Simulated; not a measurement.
Crystal: CaSb2.

```xyz
6
Lattice="4.6967 0.0000 0.0000 0.0000 4.2708 0.0000 -2.0293 0.0000 8.7693" Properties=species:S:1:pos:R:3 pbc="T T T"
Sb    3.6847    3.2031    3.3589
Sb   -1.0172    1.0677    5.4104
Sb   -1.0523    3.2031    8.5985
Sb    3.7197    1.0677    0.1708
Ca    1.3291    3.2031    6.2457
Ca    1.3383    1.0677    2.5237
```

The cell is a database's computed one.

Base run:

* Program: an electronic-structure code
* Functional: r2SCAN
* Potentials or basis: built-in PAW
* Cutoff: 500 eV (not typed: the program's choice for these potentials)
* k mesh: 6 × 6 × 3
* Occupations: fermi-dirac, width 0.05 eV
* Spin: no spin polarisation

Its results: band gap on the k mesh none (metal or under the smearing width); pressure -0.3 GPa; largest force 0.103 eV/Å.

Q: The run is repeated on the same cell with these changes: functional from r2SCAN to RPBE; cutoff from 500 eV (not typed: the program's choice for these potentials) to 420 eV (not typed: the program's choice for these potentials). What comes out?

A: Band gap on the k mesh none (metal or under the smearing width); pressure 1.8 GPa; largest force 0.363 eV/Å.

Caveats: spin-orbit coupling is left out, which moves the levels of the heavy elements; the PAW data sets come from PBE, with cores solved anew for the run's functional, which leaves a small shift of forces and pressure.

Wall-clock times with 6 atoms in the input: RPBE band structure, 21 s; r2SCAN band structure, 40 s. They ran on 2 threads of AMD EPYC 7R43 (Zen 3). Launch command: `dft run input.yaml --threads 2 --pin off --max-ram 5632MiB --backend cpu --events-out ev --progress --plain --runs-dir out`. This isn't a like-for-like benchmark. The hosts were shared, so the times are rough. The program was a development build.
